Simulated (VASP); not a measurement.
# CaP2Rh2 (I4/mmm) in VASP: notebook, part 2 of 2

VASP 6.6.1. The steps go on from the part before.

### Step 4. Density of states, PBEsol+U

POSCAR

```
CaP2Rh2
1.0
   -2.0077766950      2.0077766950      4.8337190747
    2.0077766950     -2.0077766950      4.8337190747
    2.0077766950      2.0077766950     -4.8337190747
Rh Ca P
2 1 2
Direct
    0.2500000000      0.7500000000      0.5000000000
    0.7500000000      0.2500000000      0.5000000000
    0.0000000000      0.0000000000      0.0000000000
    0.3844655400      0.3844655400      0.0000000000
    0.6155344600      0.6155344600      0.0000000000
```

INCAR.step1

```
PREC = Accurate ; ENCUT = 520
EDIFF = 1E-6 ; ISMEAR = -1
SIGMA = 0.05 ; LREAL = F
LASPH = T ; NELM = 100
ALGO = Normal ; ISIF = 2
LWAVE = F ; LCHARG = T
LMAXMIX = 4 ; LDAU = T
LDAUTYPE = 2 ; LDAUL = 2 -1 -1
LDAUU = 3 0 0 ; LDAUJ = 0 0 0
LDAUPRINT = 1 ; GGA = PS
NBANDS = 33
```

KPOINTS.step1

```
Automatic mesh
0
Gamma
  7 7 7
```

INCAR.step2

```
PREC = Accurate ; ENCUT = 520
EDIFF = 1E-6 ; ISMEAR = -5
SIGMA = 0.05 ; LREAL = F
LASPH = T ; NELM = 100
ALGO = Normal ; ISIF = 2
LWAVE = F ; LCHARG = F
LMAXMIX = 4 ; LDAU = T
LDAUTYPE = 2 ; LDAUL = 2 -1 -1
LDAUU = 3 0 0 ; LDAUJ = 0 0 0
LDAUPRINT = 1 ; GGA = PS
LORBIT = 11 ; NBANDS = 33
NEDOS = 1001 ; ICHARG = 11
```

KPOINTS.step2

```
Automatic mesh
0
Gamma
  11 11 11
```

The run is started by

```bash
cat potpaw_PBE.64/Rh_pv/POTCAR potpaw_PBE.64/Ca_sv/POTCAR potpaw_PBE.64/P/POTCAR > POTCAR
cp INCAR.step1 INCAR
cp KPOINTS.step1 KPOINTS
mpirun -np 1 vasp_std > vasp.out
cp INCAR.step2 INCAR
cp KPOINTS.step2 KPOINTS
mpirun -np 1 vasp_std > vasp.out
```

Run time: 3.5 min. Hardware: 1 thread of Intel Xeon 6975P-C (Granite Rapids), shared host; peak memory 0.46 GiB.

Results (log left out):

```
Valence electrons inside the program's atomic spheres : Rh 14.08; Ca 8.21; P 2.40
```

Levels at points of the mesh, in eV from the Fermi level:
```tsv
k point	band 21	band 22	band 23	band 24	band 25	band 26	band 27	band 28	band 29	band 30
(0.00, 0.00, 0.00)	-2.28	-1.70	-0.99	-0.99	0.03	0.56	0.61	0.61	2.62	3.75
```

States per cell in windows of 1 eV (zero at the Fermi level; states under -8 eV left out):
```csv
from (eV),total,Rh1_d,Rh2_d,Ca3_d,P4_p,P5_p,Rh1_p
-8.0,0.35,0.05,0.05,0.00,0.04,0.04,0.00
-7.0,2.96,0.39,0.39,0.01,0.33,0.33,0.02
-6.0,3.16,0.61,0.61,0.02,0.33,0.33,0.03
-5.0,4.61,1.28,1.28,0.04,0.29,0.29,0.05
-4.0,5.78,1.87,1.87,0.04,0.15,0.15,0.07
-3.0,4.93,1.92,1.92,0.04,0.06,0.06,0.04
-2.0,2.52,0.77,0.77,0.07,0.07,0.07,0.04
-1.0,2.19,0.58,0.58,0.08,0.10,0.10,0.03
0.0,2.52,0.68,0.68,0.12,0.15,0.15,0.03
1.0,1.44,0.24,0.24,0.11,0.12,0.12,0.03
2.0,2.02,0.19,0.19,0.30,0.12,0.12,0.04
3.0,2.53,0.15,0.15,0.70,0.08,0.08,0.03
4.0,5.37,0.27,0.27,2.27,0.20,0.20,0.04
5.0,2.17,0.09,0.09,0.95,0.10,0.10,0.02
6.0,0.00,0.00,0.00,0.00,0.00,0.00,0.00
7.0,0.00,0.00,0.00,0.00,0.00,0.00,0.00
```

Eigenvalues of the final occupation matrices:
| site | spin | trace | eigenvalues |
| --- | --- | --- | --- |
| site 1 d | 1 | 3.74 | 0.66 0.74 0.77 0.77 0.80 |
| site 1 d | 2 | 3.74 | 0.66 0.74 0.77 0.77 0.80 |
| site 2 d | 1 | 3.74 | 0.66 0.74 0.77 0.77 0.80 |
| site 2 d | 2 | 3.74 | 0.66 0.74 0.77 0.77 0.80 |

Caveat: the PAW data sets were made with another functional, which shifts forces and pressure a little; U without spin polarisation on a metal has little footing; the U is typed as a test and isn't derived for this compound; tetrahedron occupations give inexact forces and stress in metals.

### Step 5. Density of states, PBEsol+U

POSCAR is that of step 4.

INCAR.step1: that of step 4 with these lines changed.

```diff
@@ -8,3 +8,3 @@
 LDAUTYPE = 2 ; LDAUL = 2 -1 -1
-LDAUU = 3 0 0 ; LDAUJ = 0 0 0
+LDAUU = 4 0 0 ; LDAUJ = 0 0 0
 LDAUPRINT = 1 ; GGA = PS
```

KPOINTS.step1 is that of step 4.

INCAR.step2: that of step 4 with these lines changed.

```diff
@@ -8,3 +8,3 @@
 LDAUTYPE = 2 ; LDAUL = 2 -1 -1
-LDAUU = 3 0 0 ; LDAUJ = 0 0 0
+LDAUU = 4 0 0 ; LDAUJ = 0 0 0
 LDAUPRINT = 1 ; GGA = PS
```

KPOINTS.step2 is that of step 4.

Potentials or basis: VASP PAW PBE potentials, release 64 (Rh_pv, Ca_sv, P).

The run is started by

```bash
cat potpaw_PBE.64/Rh_pv/POTCAR potpaw_PBE.64/Ca_sv/POTCAR potpaw_PBE.64/P/POTCAR > POTCAR
cp INCAR.step1 INCAR
cp KPOINTS.step1 KPOINTS
mpirun -np 1 vasp_std > vasp.out
cp INCAR.step2 INCAR
cp KPOINTS.step2 KPOINTS
mpirun -np 1 vasp_std > vasp.out
```

OUTCAR:

```text
PREC = Accurate
   ENCUT = 520
   EDIFF = 1E-6
   ISMEAR = -5
   LREAL = F
   LASPH = T
   NELM = 100
   ISIF = 2
   GGA = PS
   LORBIT = 11
   ICHARG = 11

 ion  position               nearest neighbor table
   1  0.250  0.750  0.500-   4 2.39   5 2.39   4 2.39   5 2.39   2 2.84   2 2.84   2 2.84   2 2.84
                             3 3.14   3 3.14   3 3.14   3 3.14
   2  0.750  0.250  0.500-   4 2.39   5 2.39   4 2.39   5 2.39   1 2.84   1 2.84   1 2.84   1 2.84
                             3 3.14   3 3.14   3 3.14   3 3.14
   3  0.000  0.000  0.000-   5 3.05   5 3.05   5 3.05   4 3.05   5 3.05   4 3.05   4 3.05   4 3.05
                             1 3.14   2 3.14   2 3.14   1 3.14   2 3.14   1 3.14   1 3.14   2 3.14
   4  0.384  0.384  0.000-   5 2.23   2 2.39   1 2.39   1 2.39   2 2.39   3 3.05   3 3.05   3 3.05
                             3 3.05
   5  0.616  0.616  0.000-   4 2.23   2 2.39   1 2.39   1 2.39   2 2.39   3 3.05   3 3.05   3 3.05
                             3 3.05

  LATTYP: Found a body centered tetragonal cell.
 ALAT       =     4.0155533900
 C/A-ratio  =     2.4074983472

  Lattice vectors:

 A1 = (  -2.0077766950,   2.0077766950,   4.8337190747)
 A2 = (   2.0077766950,  -2.0077766950,   4.8337190747)
[... 1127 lines left out ...]

------------------------ aborting loop because EDIFF is reached ----------------------------------------

  FORCE on cell =-STRESS in cart. coord.  units (eV):
  Direction    XX          YY          ZZ          XY          YZ          ZX
  --------------------------------------------------------------------------------------
  -------------------------------------------------------------------------------------
  Total       -2.9016481     -2.9016481     -1.3571948      0.0000000     -0.0000000      0.0000000
  in kB      -59.6462446    -59.6462446    -27.8984806      0.0000000     -0.0000000      0.0000000
  external PRESSURE =     -49.0636566 kB  Pullay stress =       0.0000000 kB

 VOLUME and BASIS-vectors are now :
 -----------------------------------------------------------------------------
  energy-cutoff  :      520.00
  volume of cell :       77.94
      direct lattice vectors                 reciprocal lattice vectors
    -2.007776695  2.007776695  4.833719075     0.000000000  0.249031678  0.103440020
     2.007776695 -2.007776695  4.833719075     0.249031678  0.000000000  0.103440020
     2.007776695  2.007776695 -4.833719075     0.249031678  0.249031678  0.000000000

 POSITION                                       TOTAL-FORCE (eV/Angst)
 -----------------------------------------------------------------------------------
      2.00778      0.00000      2.41686        -0.000000     -0.000000     -0.000000
      0.00000      2.00778      2.41686        -0.000000     -0.000000      0.000000
      0.00000      0.00000      0.00000        -0.000000     -0.000000      0.000000
      0.00000      0.00000      3.71680         0.000000      0.000000     -0.315697
      0.00000      0.00000      5.95064         0.000000      0.000000      0.315697
 -----------------------------------------------------------------------------------
    total drift:                               -0.000000     -0.000000      0.000000

  FREE ENERGIE OF THE ION-ELECTRON SYSTEM (eV)
  ---------------------------------------------------
  free  energy   TOTEN  =       -27.5726970867 eV

  energy  without entropy=      -27.5726970867  energy(sigma->0) =      -27.57269709

 total charge

# of ion       s       p       d       tot
------------------------------------------
    1        0.333   6.298   7.486  14.116
    2        0.333   6.298   7.486  14.116
    3        2.037   5.857   0.309   8.203
    4        1.008   1.387   0.000   2.395
    5        1.008   1.387   0.000   2.395
--------------------------------------------------
tot          4.718  21.226  15.281  41.226
```

OUTCAR.step1:

```text
PREC = Accurate
   ENCUT = 520
   EDIFF = 1E-6
   ISMEAR = -1
   LREAL = F
   LASPH = T
[... 1172 lines left out ...]
      0.00000      2.00778      2.41686         0.000000      0.000000      0.000000
      0.00000      0.00000      0.00000         0.000000      0.000000     -0.000000
      0.00000      0.00000      3.71680        -0.000000     -0.000000     -0.304717
      0.00000      0.00000      5.95064         0.000000      0.000000      0.304717
 -----------------------------------------------------------------------------------
    total drift:                               -0.000000     -0.000000     -0.000000

  FREE ENERGIE OF THE ION-ELECTRON SYSTEM (eV)
  ---------------------------------------------------
  free  energy   TOTEN  =       -27.5912923573 eV

  energy  without entropy=      -27.5657915215  energy(sigma->0) =      -27.57854194
```

Run time: 3.5 min. Hardware: 1 thread of Intel Xeon 6975P-C (Granite Rapids), shared host; peak memory 0.46 GiB.

What came out:

```
Valence electrons inside the program's atomic spheres : Rh 14.12; Ca 8.20; P 2.40
```

Levels at points of the mesh, in eV from the Fermi level:
```
           k point  band 21  band 22  band 23  band 24  band 25  band 26  band 27  band 28  band 29  band 30
(0.00, 0.00, 0.00)    -2.34    -1.85    -1.00    -1.00     0.06     0.59     0.59     0.59     2.65     3.75
```

States per cell in windows of 1 eV (zero at the Fermi level; states under -8 eV left out):
```csv
from (eV),total,Rh1_d,Rh2_d,Ca3_d,P4_p,P5_p,Rh1_p
-8.0,0.36,0.06,0.06,0.00,0.04,0.04,0.00
-7.0,3.15,0.44,0.44,0.01,0.34,0.34,0.02
-6.0,3.02,0.60,0.60,0.02,0.31,0.31,0.03
-5.0,5.03,1.43,1.43,0.04,0.29,0.29,0.05
-4.0,5.35,1.76,1.76,0.04,0.13,0.13,0.06
-3.0,4.93,1.92,1.92,0.03,0.06,0.06,0.04
-2.0,2.49,0.72,0.72,0.07,0.08,0.08,0.05
-1.0,1.92,0.49,0.49,0.08,0.09,0.09,0.03
0.0,2.66,0.73,0.73,0.12,0.16,0.16,0.03
1.0,1.31,0.22,0.22,0.10,0.11,0.11,0.03
2.0,2.12,0.20,0.20,0.31,0.13,0.13,0.04
3.0,2.53,0.15,0.15,0.70,0.08,0.08,0.03
4.0,5.37,0.27,0.27,2.29,0.20,0.20,0.04
5.0,2.17,0.09,0.09,0.96,0.10,0.10,0.02
6.0,0.00,0.00,0.00,0.00,0.00,0.00,0.00
7.0,0.00,0.00,0.00,0.00,0.00,0.00,0.00
```

Eigenvalues of the final occupation matrices:
| site | spin | trace | eigenvalues |
| --- | --- | --- | --- |
| site 1 d | 1 | 3.77 | 0.65 0.75 0.78 0.78 0.81 |
| site 1 d | 2 | 3.77 | 0.65 0.75 0.78 0.78 0.81 |
| site 2 d | 1 | 3.77 | 0.65 0.75 0.78 0.78 0.81 |
| site 2 d | 2 | 3.77 | 0.65 0.75 0.78 0.78 0.81 |

Caveat: the PAW data sets were made with another functional, which shifts forces and pressure a little; U without spin polarisation on a metal has little footing; the U is typed as a test and isn't derived for this compound; tetrahedron occupations give inexact forces and stress in metals.
